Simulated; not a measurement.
Molecular dynamics on a 2×2×2 supercell (32 atoms) of Cu3N (Pm-3m), relaxed with r2SCAN. Forces come from r2SCAN in a plane-wave code: constant energy and volume (NVE), velocities drawn at 600 K, steps of 2 fs. Computed, non-magnetic; the trajectory is short and the cell small, so nothing here is a converged average.

```yaml
crystal:
  lattice:
    - [7.5787401634, 0.0, 0.0]
    - [0.0, 7.5787401634, 0.0]
    - [0.0, 0.0, 7.5787401634]
  atoms:
    - { symbol: Cu, position: [0.25, 0.0, 0.0] }
    - { symbol: Cu, position: [0.0, 0.25, 0.0] }
    - { symbol: Cu, position: [0.0, 0.0, 0.25] }
    - { symbol: "N", position: [0.0, 0.0, 0.0] }
    - { symbol: Cu, position: [0.25, 0.0, 0.5] }
    - { symbol: Cu, position: [0.0, 0.25, 0.5] }
    - { symbol: Cu, position: [0.0, 0.0, 0.75] }
    - { symbol: "N", position: [0.0, 0.0, 0.5] }
    - { symbol: Cu, position: [0.25, 0.5, 0.0] }
    - { symbol: Cu, position: [0.0, 0.75, 0.0] }
    - { symbol: Cu, position: [0.0, 0.5, 0.25] }
    - { symbol: "N", position: [0.0, 0.5, 0.0] }
    - { symbol: Cu, position: [0.25, 0.5, 0.5] }
    - { symbol: Cu, position: [0.0, 0.75, 0.5] }
    - { symbol: Cu, position: [0.0, 0.5, 0.75] }
    - { symbol: "N", position: [0.0, 0.5, 0.5] }
    - { symbol: Cu, position: [0.75, 0.0, 0.0] }
    - { symbol: Cu, position: [0.5, 0.25, 0.0] }
    - { symbol: Cu, position: [0.5, 0.0, 0.25] }
    - { symbol: "N", position: [0.5, 0.0, 0.0] }
    - { symbol: Cu, position: [0.75, 0.0, 0.5] }
    - { symbol: Cu, position: [0.5, 0.25, 0.5] }
    - { symbol: Cu, position: [0.5, 0.0, 0.75] }
    - { symbol: "N", position: [0.5, 0.0, 0.5] }
    - { symbol: Cu, position: [0.75, 0.5, 0.0] }
    - { symbol: Cu, position: [0.5, 0.75, 0.0] }
    - { symbol: Cu, position: [0.5, 0.5, 0.25] }
    - { symbol: "N", position: [0.5, 0.5, 0.0] }
    - { symbol: Cu, position: [0.75, 0.5, 0.5] }
    - { symbol: Cu, position: [0.5, 0.75, 0.5] }
    - { symbol: Cu, position: [0.5, 0.5, 0.75] }
    - { symbol: "N", position: [0.5, 0.5, 0.5] }
kpoints:
  mp_grid: { grid: [2, 2, 2] }
hamiltonian:
  xc: r2scan
scf:
  occupations: { method: fermi_dirac, width: 0.052 }
md:
  ensemble: nve
  temperature: 600
  timestep: 2.0
  n_steps: 40
  initial_velocities: maxwell_boltzmann
  seed: 6647
```

Command: `dft run input.yaml --threads 4 --pin off --max-ram 3686MiB --backend cpu --events-out ev --progress --plain --runs-dir out`. It ended after 7.6 min on 4 threads of Arm Neoverse V1 (shared host), load about 1.0 per core; peak host memory 2.9 GiB.

```tsv
step	t (fs)	T (K)	free energy F from step 0 (meV/atom)	kinetic energy (meV/atom)	largest force (eV/Å)
0	0	600	0.0	75.1	0.00
1	2	591	1.2	74.0	0.58
2	4	565	4.5	70.7	1.13
3	6	527	9.2	66.0	1.61
4	8	485	14.6	60.7	2.01
5	10	445	19.6	55.8	2.30
6	12	415	23.4	52.0	2.46
7	14	398	25.5	49.9	2.47
8	16	395	25.9	49.4	2.34
```

The temperature goes from 600 K to 395 K in 16 fs. The atoms start on their lattice sites with kinetic energy alone, so much of it first passes into potential energy. The conserved energy stays within 0.26 meV an atom. By the last step the atoms have moved 0.08 Å in the root mean square, the drift of the whole cell taken out, 0.15 Å at most. The job's limit cut the run after 8 of 40 steps.

Positions (Å) and forces (eV/Å) at step 8:
```
Cu   1.898   0.053  -0.039    -0.265  -0.102   0.047
Cu  -0.021   1.934   0.058    -0.043  -0.459  -0.155
Cu   0.041  -0.054   1.856    -0.107   0.110   0.348
N   -0.044  -0.036  -0.034     0.684   1.048   0.675
Cu   1.901   0.047   3.819     0.387  -0.138  -0.060
Cu   0.026   1.824   3.728    -0.090   1.169   0.024
Cu  -0.125  -0.014   5.706     0.275   0.039  -0.858
N    0.074   0.022   3.788    -1.390  -1.062  -0.043
Cu   1.839   3.769  -0.006     0.723   0.087   0.043
Cu  -0.001   5.694   0.023     0.067  -0.232  -0.111
Cu  -0.011   3.799   1.920     0.112   0.069  -1.693
N    0.000   3.838  -0.136    -0.439  -0.506   1.556
Cu   1.909   3.729   3.844    -0.450   0.049  -0.155
Cu   0.012   5.720   3.771    -0.053  -0.851  -0.015
Cu  -0.031   3.754   5.619    -0.011   0.039  -0.735
N   -0.112   3.713   3.723     2.005   0.687   0.988
Cu   5.670  -0.025   0.026     0.021   0.124  -0.052
Cu   3.821   1.923  -0.048    -0.039  -0.186   0.168
Cu   3.825   0.015   1.856    -0.194  -0.040   0.508
N    3.806  -0.023  -0.043    -0.427   0.323   0.725
Cu   5.658   0.072   3.742     0.541  -0.209   0.081
Cu   3.781   1.858   3.777    -0.033   0.837   0.085
Cu   3.764  -0.013   5.700     0.131  -0.012  -0.486
N    3.756  -0.011   3.820     0.523  -0.408  -0.695
Cu   5.689   3.867   0.034    -0.137  -0.218  -0.090
Cu   3.833   5.644   0.052    -0.207   1.159  -0.125
Cu   3.897   3.828   1.919    -0.316  -0.131   0.453
N    3.743   3.829   0.062     0.229  -1.091  -0.392
Cu   5.669   3.723   3.758    -0.413   0.082   0.155
Cu   3.750   5.649   3.814     0.040   0.990  -0.052
Cu   3.859   3.837   5.730    -0.120  -0.087   0.069
N    3.839   3.817   3.841    -1.004  -1.077  -0.207
```
